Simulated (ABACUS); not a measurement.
# HfS2 (P-3m1) in ABACUS: band structure with r2SCAN

Aim: the band structure of HfS2 with r2SCAN.

Everything below comes from runs of ABACUS 3.10.1. Logs are shortened: lines on timing, memory, paths and dates and some standing lists are left out, and cuts for length are marked.

**Measured values to compare with.**

From “Stress-Tuned Optical Transitions in Layered 1T-MX2 (M=Hf, Zr, Sn; X=S, Se) Crystals”, 2022, pmc:9565717, for a bulk crystal of HfS2: band gap 1.96 eV (indirect).

The results are compared with them further down.

**1. Starting point**

It takes space group P-3m1 (No. 164, trigonal). Conventional cell: a = 3.640 Å, b = 3.640 Å, c = 6.056 Å, α = 90.00°, β = 90.00°, γ = 120.00°. Hf (site symmetry -3m) has 6 S at 2.54 Å as nearest neighbours. S (site symmetry 3m) has 3 Hf at 2.54 Å as nearest neighbours.

The cell is a database's computed one.

**2. Band structure, r2SCAN**

INPUT reads:

```
INPUT_PARAMETERS
suffix              HfS2
calculation         nscf
basis_type          lcao
pseudo_dir          ./
orbital_dir         ./
symmetry            -1
dft_functional      MGGA_X_R2SCAN+MGGA_C_R2SCAN
ecutwfc             100.0
pseudo_rcut         10
nspin               1
nbands              29
ks_solver           genelpa
smearing_method     fd
smearing_sigma      0.00367493
scf_thr             1e-07
scf_nmax            100
mixing_type         broyden
mixing_beta         0.7
mixing_tau          1
init_chg            file
out_band            1
```

STRU reads:

```
ATOMIC_SPECIES
Hf 178.4900 Hf_ONCV_PBE-1.2.upf
S 32.0600 S_ONCV_PBE-1.2.upf

NUMERICAL_ORBITAL
Hf_confined-atom_8au_3s2p2d2f.orb
S_confined-atom_7au_2s2p1d.orb

LATTICE_CONSTANT
1.8897261246

LATTICE_VECTORS
3.6396641800 0.0000000000 0.0000000000
-1.8198320900 3.1520416411 0.0000000000
0.0000000000 0.0000000000 6.0555624700

ATOMIC_POSITIONS
Direct

Hf
0.0
1
0.0000000000 0.0000000000 0.0000000000 1 1 1

S
0.0
2
0.3333333333 0.6666666667 0.2360479500 1 1 1
0.6666666667 0.3333333333 0.7639520500 1 1 1
```

KPT reads:

```
K_POINTS
12
Line
0.00000000 0.00000000 0.00000000 10 // G
0.50000000 0.00000000 0.00000000 10 // M
0.33333333 0.33333333 0.00000000 10 // K
0.00000000 0.00000000 0.00000000 10 // G
0.00000000 0.00000000 0.50000000 10 // A
0.50000000 0.00000000 0.50000000 10 // L
0.33333333 0.33333333 0.50000000 10 // H
0.00000000 0.00000000 0.50000000 1 // A
0.50000000 0.00000000 0.50000000 10 // L
0.50000000 0.00000000 0.00000000 1 // M
0.33333333 0.33333333 0.00000000 10 // K
0.33333333 0.33333333 0.50000000 1 // H
```

Potentials or basis: SG15 ONCV 1.2 PBE, DZP LCAO (the cutoffs set its grid).

Started as:

```console
$ OMP_NUM_THREADS=1 mpirun -np 4 abacus > log
```

running log:

```text
ABACUS v3.10.1

               Atomic-orbital Based Ab-initio Computation at UStc

 ------------------------------------------------------------------------------------

 READING GENERAL INFORMATION
                           global_out_dir = OUT.HfS2/
                           global_in_card = INPUT
                               pseudo_dir = ./
                              orbital_dir = ./
                                    DSIZE = 4
                                    GSIZE = 1

 READING UNITCELL INFORMATION
                                    ntype = 2
                  lattice constant (Bohr) = 1.88973
              lattice constant (Angstrom) = 1

 READING ATOM TYPE 1
                               atom label = Hf
                      L=0, number of zeta = 3
                      L=1, number of zeta = 2
                      L=2, number of zeta = 2
                      L=3, number of zeta = 2
             number of atom for this type = 1

 READING ATOM TYPE 2
                               atom label = S
                      L=0, number of zeta = 2
                      L=1, number of zeta = 2
                      L=2, number of zeta = 1
             number of atom for this type = 2

                        TOTAL ATOM NUMBER = 3
DIRECT COORDINATES
    atom                   x                   y                   z     mag                  vx                  vy                  vz
taud_Hf1            0.0000000000        0.0000000000        0.0000000000  0.0000        0.0000000000        0.0000000000        0.0000000000
taud_S1            0.3333333333        0.6666666667        0.2360479500  0.0000        0.0000000000        0.0000000000        0.0000000000
taud_S2            0.6666666667        0.3333333333        0.7639520500  0.0000        0.0000000000        0.0000000000        0.0000000000

                          Volume (Bohr^3) = 468.818
                             Volume (A^3) = 69.4716

 Lattice vectors: (Cartesian coordinate: in unit of a_0)
             +3.63966                  +0                  +0
             -1.81983            +3.15204                  +0
                   +0                  +0            +6.05556
 Reciprocal vectors: (Cartesian coordinate: in unit of 2 pi/a_0)
            +0.274751           +0.158627                  -0
                   -0           +0.317255                  -0
                   +0                  -0           +0.165137
 The esolver type has been set to : ksdft_lcao

                PAO radial cut off (Bohr) = 10

 Read in pseudopotential file is Hf_ONCV_PBE-1.2.upf
                     pseudopotential type = NC
          exchange-correlation functional = PBE
                 nonlocal core correction = 0
                        valence electrons = 26
                                     lmax = 3
                           number of zeta = 0
                     number of projectors = 8
                           L of projector = 0
                           L of projector = 0
                           L of projector = 1
                           L of projector = 1
                           L of projector = 2
                           L of projector = 2
                           L of projector = 3
                           L of projector = 3
 XC functional updated to : MGGA_X_R2SCAN+MGGA_C_R2SCAN
          exchange-correlation functional = MGGA_X_R2SCAN+MGGA_C_R2SCAN
                PAO radial cut off (Bohr) = 10

 Read in pseudopotential file is S_ONCV_PBE-1.2.upf
                     pseudopotential type = NC
          exchange-correlation functional = PBE
                 nonlocal core correction = 0
                        valence electrons = 6
                                     lmax = 1
                           number of zeta = 0
                     number of projectors = 4
                           L of projector = 0
                           L of projector = 0
                           L of projector = 1
                           L of projector = 1
 XC functional updated to : MGGA_X_R2SCAN+MGGA_C_R2SCAN
          exchange-correlation functional = MGGA_X_R2SCAN+MGGA_C_R2SCAN
     initial pseudo atomic orbital number = 0

 SETUP THE ELECTRONS NUMBER
            electron number of element Hf = 26
      total electron number of element Hf = 26
             electron number of element S = 6
       total electron number of element S = 12
            AUTOSET number of electrons:  = 38
                           occupied bands = 19
                                   NLOCAL = 59
                                   NBANDS = 29
                                   NBANDS = 29
                                   NLOCAL = 59

%%%%%%%%%%%%%%%%%%%%%%%%%%%%%%%%%%%%%%%%%%%%%%%%%%%%%%%%%%%%%%%%%%%%%%%%%%%%%%%%%%%%%%%%%%%%%%%%%%%%%%%%%%
 Warning: the number of valence electrons in pseudopotential > 4 for Hf: [Xe] 4f14 5d2 6s2
 Pseudopotentials with additional electrons can yield (more) accurate outcomes, but may be less efficient.
 If you're confident that your chosen pseudopotential is appropriate, you can safely ignore this warning.
%%%%%%%%%%%%%%%%%%%%%%%%%%%%%%%%%%%%%%%%%%%%%%%%%%%%%%%%%%%%%%%%%%%%%%%%%%%%%%%%%%%%%%%%%%%%%%%%%%%%%%%%%%

 SETUP THE PLANE WAVE BASIS
 energy cutoff for charge/potential (unit:Ry) = 400
            fft grid for charge/potential = [ 45, 45, 75 ]
                        fft grid division = [ 5, 5, 5 ]
        big fft grid for charge/potential = [ 9, 9, 15 ]
                                     nbxx = 324
                                     nrxx = 40500

 SETUP PLANE WAVES FOR CHARGE/POTENTIAL
                    number of plane waves = 63217
                         number of sticks = 1285

 PARALLEL PW FOR CHARGE/POTENTIAL
     PROC   COLUMNS(POT)             PW
        1            321          15803
        2            322          15812
        3            321          15801
        4            321          15801
 --------------- sum -------------------
        4           1285          63217
                            number of |g| = 2664
                                  max |g| = 36.1756
                                  min |g| = 0.100651

----------- Double Check Mixing Parameters Begin ------------
mixing_type: broyden
mixing_beta: 0.7
mixing_gg0: 1
mixing_gg0_min: 0.1
mixing_ndim: 8
----------- Double Check Mixing Parameters End ------------

 SETUP K-POINTS
                                    nspin = 1
                                   nkstot = 93
K-POINTS DIRECT COORDINATES
 KPOINTS    DIRECT_X    DIRECT_Y    DIRECT_Z  WEIGHT
       1  0.00000000  0.00000000  0.00000000  1.0000
       2  0.05000000  0.00000000  0.00000000  1.0000
       3  0.10000000  0.00000000  0.00000000  1.0000
       4  0.15000000  0.00000000  0.00000000  1.0000
       5  0.20000000  0.00000000  0.00000000  1.0000
       6  0.25000000  0.00000000  0.00000000  1.0000
[... 22 lines left out ...]
      29  0.06666667  0.06666667  0.00000000  1.0000
      30  0.03333333  0.03333333  0.00000000  1.0000
[... 63 further k points ...]

           k-point number in this process = 93
       minimum distributed K point number = 93

[... K-POINTS CARTESIAN COORDINATES: 93 rows ...]

[... K-POINTS DIRECT COORDINATES: 93 rows ...]

 SETUP PLANE WAVES FOR WAVE FUNCTIONS
     energy cutoff for wavefunc (unit:Ry) = 100
              fft grid for wave functions = [ 45, 45, 75 ]
                    number of plane waves = 9645
                         number of sticks = 367

 PARALLEL PW FOR WAVE FUNCTIONS
     PROC   COLUMNS(POT)             PW
        1             92           2412
        2             92           2412
        3             92           2412
        4             91           2409
 --------------- sum -------------------
        4            367           9645

 SET NONLOCAL PSEUDOPOTENTIAL PROJECTORS
 SET NONLOCAL PSEUDOPOTENTIAL PROJECTORS
 max number of nonlocal projetors among all species is 8

 -------------------------------------------
 NONSELF-CONSISTENT
 -------------------------------------------

 SETUP SEARCHING RADIUS FOR PROGRAM TO SEARCH ADJACENT ATOMS
                  longest orb rcut (Bohr) = 8
   longest nonlocal projector rcut (Bohr) = 3.06
                     search radius (Bohr) = 22.1
              searching radius is (Bohr)) = 22.1
         searching radius unit is (Bohr)) = 1.89
                         PeriodicBoundary = 1
                        Radius(unit:lat0) = 11.7
                                   glayer = [ 5, 5, 3 ]
                             glayer_minus = [ 4, 4, 2 ]

Find the coordinate range of the input atom(unit:lat0).
                                  min_tau = [ -21.8, -12.6, -12.1 ]
                                  max_tau = [ 23.7, 14.7, 16.7 ]
                                BoxNumber = [ 9, 9, 5 ]

 SETUP EXTENDED REAL SPACE GRID FOR GRID INTEGRATION
                          real space grid = [ 45, 45, 75 ]
                 big cell numbers in grid = [ 9, 9, 15 ]
             meshcell numbers in big cell = [ 5, 5, 5 ]
                        extended fft grid = [ 13, 13, 11 ]
                dimension of extened grid = [ 36, 36, 38 ]
                            UnitCellTotal = 75
              Atom number in sub-FFT-grid = 3
    Local orbitals number in sub-FFT-grid = 59
                                ParaV.nnr = 33270
                                 init_chg = file
 try to read charge from file
 Read in the charge density: OUT.HfS2//HfS2-CHARGE-DENSITY.restart
 try to read kinetic energy density from file
 Read in the kinetic energy density: OUT.HfS2//HfS2-TAU-DENSITY.restart

 LCAO ALGORITHM --------------- ION=   1  ELEC=   1--------------------------------
[... levels at 93 k points of this process ...]

 Density error is 0.00000000000
----------------------------------------------------------
     Energy           Rydberg                 eV
----------------------------------------------------------
 E_KohnSham     -487.4282966118      -6631.8022003541
 E_KS(sigma->0) -487.4282965854      -6631.8021999953
 E_Harris       -487.4282966118      -6631.8022003541
 E_band         -14.8942712517       -202.6469565806
 E_one_elec     -373.0589771061      -5075.7277786946
 E_Hartree      210.9766114346       2870.4840602422
 E_xc           -46.3227014810       -630.2526868952
 E_Ewald        -279.0232294064      -3796.3057942888
 E_entropy(-TS) -0.0000000527        -0.0000007177
 E_descf        0.0000000000         0.0000000000
 E_exx          0.0000000000         0.0000000000
 E_Fermi        0.7443894157         10.1279375838
----------------------------------------------------------

 charge density convergence is achieved
 final etot is -6631.8022004 eV
 EFERMI = 10.127937584 eV

 STATE ENERGY(eV) AND OCCUPATIONS    NSPIN == 1
 1/93 kpoint (Cartesian) = 0.0000 0.0000 0.0000 (1972 pws)
       1       -54.8935      0.0215054
       2       -22.9782      0.0215054
       3       -22.8659      0.0215054
       4       -22.8659      0.0215054
       5       -4.15763      0.0215054
       6       -2.74789      0.0215054
[... 21 lines left out ...]
      28        20.0147    2.86713e-88
      29        22.7674        0.00000

 2/93 kpoint (Cartesian) = 0.013738 0.0079314 0.0000 (1962 pws)
       1       -54.8933      0.0215054
       2       -22.9774      0.0215054
       3       -22.8703      0.0215054
       4       -22.8668      0.0215054
       5       -4.12941      0.0215054
       6       -2.74843      0.0215054
[... 21 lines left out ...]
      28        20.1159    3.78539e-89
      29        22.5432        0.00000

 3/93 kpoint (Cartesian) = 0.027475 0.015863 0.0000 (1963 pws)
       1       -54.8929      0.0215054
       2       -22.9750      0.0215054
       3       -22.8830      0.0215054
       4       -22.8697      0.0215054
       5       -4.04669      0.0215054
       6       -2.74968      0.0215054
[... 21 lines left out ...]
      28        20.4066        0.00000
      29        21.9480        0.00000

 4/93 kpoint (Cartesian) = 0.041213 0.023794 0.0000 (1957 pws)
       1       -54.8922      0.0215054
       2       -22.9713      0.0215054
       3       -22.9028      0.0215054
       4       -22.8742      0.0215054
       5       -3.91531      0.0215054
       6       -2.75098      0.0215054
[... 21 lines left out ...]
      28        20.8488        0.00000
      29        21.1804        0.00000

 5/93 kpoint (Cartesian) = 0.054950 0.031725 0.0000 (1963 pws)
       1       -54.8914      0.0215054
       2       -22.9666      0.0215054
       3       -22.9274      0.0215054
       4       -22.8799      0.0215054
       5       -3.74522      0.0215054
       6       -2.75196      0.0215054
[... 21 lines left out ...]
      28        20.4666        0.00000
      29        21.3559        0.00000

 6/93 kpoint (Cartesian) = 0.068688 0.039657 0.0000 (1953 pws)
       1       -54.8905      0.0215054
       2       -22.9626      0.0215054
       3       -22.9535      0.0215054
       4       -22.8862      0.0215054
       5       -3.55103      0.0215054
       6       -2.75222      0.0215054
[... 21 lines left out ...]
      28        20.2933        0.00000
      29        21.5927        0.00000

[... levels at 87 further k points ...]

 --------------------------------------------
 !FINAL_ETOT_IS -6631.802200354109 eV
 --------------------------------------------

 Output bands in file: OUT.HfS2/BANDS_1.dat
```

Wall time 2.5 s (4 MPI ranks of Intel Xeon Platinum 8259CL at 2.50GHz (Skylake/Cascade Lake), shared host); peak memory 0.48 GiB.

What came out:

```
Band gap along the path : 1.27 eV, indirect (least direct gap 2.05 eV)
```

Levels at the corners of the path, in eV from the Fermi level:
```
point  band 17  band 18  band 19  band 20  band 21  band 22
    Γ    -0.69    -0.68    -0.68     1.36     1.36     2.13
    M    -3.14    -2.46    -1.96     0.79     3.32     3.45
    K    -2.77    -2.77    -2.37     2.03     3.14     3.14
    Γ    -0.69    -0.68    -0.68     1.36     1.36     2.13
    A    -2.26    -0.78    -0.78     1.34     1.34     2.45
    L    -3.03    -1.78    -1.60     0.64     3.31     3.47
    H    -2.77    -2.51    -2.51     2.16     2.88     2.88
    A    -2.26    -0.78    -0.78     1.34     1.34     2.45
    L    -3.03    -1.78    -1.60     0.64     3.31     3.47
    M    -3.14    -2.46    -1.96     0.79     3.32     3.45
    K    -2.77    -2.77    -2.37     2.03     3.14     3.14
    H    -2.77    -2.51    -2.51     2.16     2.88     2.88
```

Caveat: the atomic orbitals were generated for these runs and aren't a published set; the density is read from an earlier self-consistent run, whose mesh may be coarse; spin-orbit coupling is left out, which moves the levels of the heavy elements; the basis of atomic orbitals isn't converged, which shifts pressures, moduli and gaps.

**3. Against experiment**

Step 2. Against the measured gap of HfS2, 1.96 eV (indirect; quoted in “Stress-Tuned Optical Transitions in Layered 1T-MX2 (M=Hf, Zr, Sn; X=S, Se) Crystals”, 2022, pmc:9565717), the calculated 1.27 eV is off by -0.69 eV. Spin-orbit coupling on Hf is left out. The value is that of r2SCAN in an atomic basis (SG15 ONCV 1.2 PBE, DZP LCAO (the cutoffs set its grid)), whose error adds to the functional's,, without temperature or zero-point motion. The cell is a database's relaxed one, not the measured one, which moves gaps too.
